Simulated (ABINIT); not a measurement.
Runs of ABINIT 10.8.3 (patched build) on SbS. The cell holds a slab with vacuum, 4 atoms: a = 3.869 Å, b = 5.008 Å, c = 10.362 Å, α = 83.91°, β = 87.94°, γ = 89.42°. 

| level | potentials or basis | k mesh | cutoff (eV) | fine-grid cutoff | gap on the mesh (eV) | largest force (eV/Å) |
| --- | --- | --- | --- | --- | --- | --- |
| r2SCAN | JTH PAW PBE v2.0 | 5 × 4 × 2 | 653 | 1251.72 eV | none | 0.39 |
| LDA | JTH PAW LDA v2.0 | 7 × 6 × 3 | 544 | 1088.46 eV | none | (a) |
| PBE | JTH PAW PBE v2.0 | 7 × 6 × 3 | 544 | 1088.46 eV | none | 0.12 |
| PBEsol | JTH PAW PBE v2.0 | 7 × 6 × 3 | 544 | 1088.46 eV | none | 0.36 |

Alike in all rows: task band structure; no spin polarisation; cell as given; smearing fermi-dirac 0.05 eV.

**Question.** Fill in the values left out.

**Answer.** (a) 0.56.

Caveats: spin-orbit coupling is left out, which moves the levels of the heavy elements; the PAW data sets were made with another functional, which shifts forces and pressure a little (some runs); meta-GGAs are numerically delicate in the vacuum of a slab (some runs).

A k mesh can miss the band edges, and the runs leave out spin-orbit coupling on Sb.

A gap of «none» marks a metal or a gap under the smearing width.

Wall time of the runs with 4 atoms in the input: PBE band structure, 4 min; LDA band structure, 4.5 min; PBEsol band structure, 4.8 min; r2SCAN band structure, 7.9 min. They ran on 4 MPI ranks of Arm Neoverse N1. Launch command: `mpirun --bind-to none -np 4 abinit run.abi > log 2>&1`. This isn't a like-for-like benchmark. The hosts were shared, so the times are rough.
